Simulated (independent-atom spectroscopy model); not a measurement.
## ScPO₄: X-ray fluorescence

Material: ScPO₄, density 3.706 g/cm³ (from a cell in the Crystallography Open Database). Simulated primary fluorescence of a thick homogeneous sample (Sherman equation, xraylib cascade cross sections); no secondary enhancement or detector response. Only a fixed set of main lines is modelled (Kα, Kβ; from Sc Lℓ, Lη, Lα, Lβ1-4,6,15, Lγ1-3; from Gd Mα and Mβ, which are rough), and Siegbahn partners within 80 eV are merged at their weighted mean. Lines under 1 keV or 0.3 % are left out.

Conditions: 22.163 keV photons, incidence 90°, take-off 30° from the surface.

```
energy (keV)  assignment  relative intensity  depth (μm)
       2.010     P Kα1,2                 2.6         2.1
       4.089    Sc Kα1,2               100.0         7.0
       4.460    Sc Kβ1,3                16.3         8.9
```

The depth is the 1/e sampling depth of each line in this geometry.

Q: How do the shares of the listed intensity compare with the atomic fractions?

A: Sc: 97.8 % of the intensity, 16.7 % of the atoms; P: 2.2 % of the intensity, 16.7 % of the atoms. Excitation, fluorescence yield and absorption in the matrix differ from line to line. No peak is listed for O (not excited, outside the range or under the cut).
